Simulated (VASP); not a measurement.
NiTe2 (Melonite) under changes of volume

One of the cells (23.251 Å³/atom); the others are scaled copies at fixed shape and fractional positions:

```
CELL_PARAMETERS angstrom
3.88657 0.00000 0.00000
-1.94329 3.36587 0.00000
0.00000 0.00000 5.33208
ATOMIC_POSITIONS crystal
Te 0.66667 0.33333 0.75000
Te 0.33333 0.66667 0.25000
Ni 0.00000 0.00000 0.00000
```

```yaml
Program: VASP 6.6.1
Functional: PBE
Potentials_or_basis: VASP PAW PBE potentials, release 64 (Te, Ni)
Cutoff: 520 eV
k_mesh: 8 × 8 × 5
Occupations: fermi-dirac, width 0.05 eV
Spin: collinear spin, ferromagnetic start
Starting_moments: "[0.0, 0.0, 1.0] μB"
```

```tsv
volume (Å³/atom)	energy over the lowest point (meV/atom)	pressure (GPa)	largest force (eV/Å)
21.427	32.13	6.8	0.442
21.883	15.92	4.6	0.276
22.339	?	?	?
23.251	0.00	-0.6	0.146
23.707	3.68	-2.0	0.264
24.163	11.07	-3.2	0.373
```

Question: What does the run at 22.339 Å³/atom give?

Answer: Energy over the lowest point 5.58 meV/atom; pressure 2.7 GPa; largest force 0.123 eV/Å.

Worked out: A Birch-Murnaghan fit of order 3 (a polynomial in V^(-2/3)) to the other rows has its minimum at 23.07 Å³/atom with B0 = V·E''(V) = 77 GPa and B' = 4.8 at fixed shape and positions, which overstates the stiffness. It gives 5.58 meV/atom at 22.339 Å³/atom, against the run's 5.58, and -dE/dV = 2.7 GPa, against 2.7.

Energies are extrapolated to zero smearing.

Timing: 6 timed runs behind this (PBE equation of state; inputs of 3 atoms) took 52 to 65 s of wall time each (median 63 s), on one MPI rank of Intel Xeon 6975P-C (Granite Rapids). Launch command: `mpirun -np 1 vasp_std > vasp.out`. The hosts were shared with other jobs, which can slow a run.
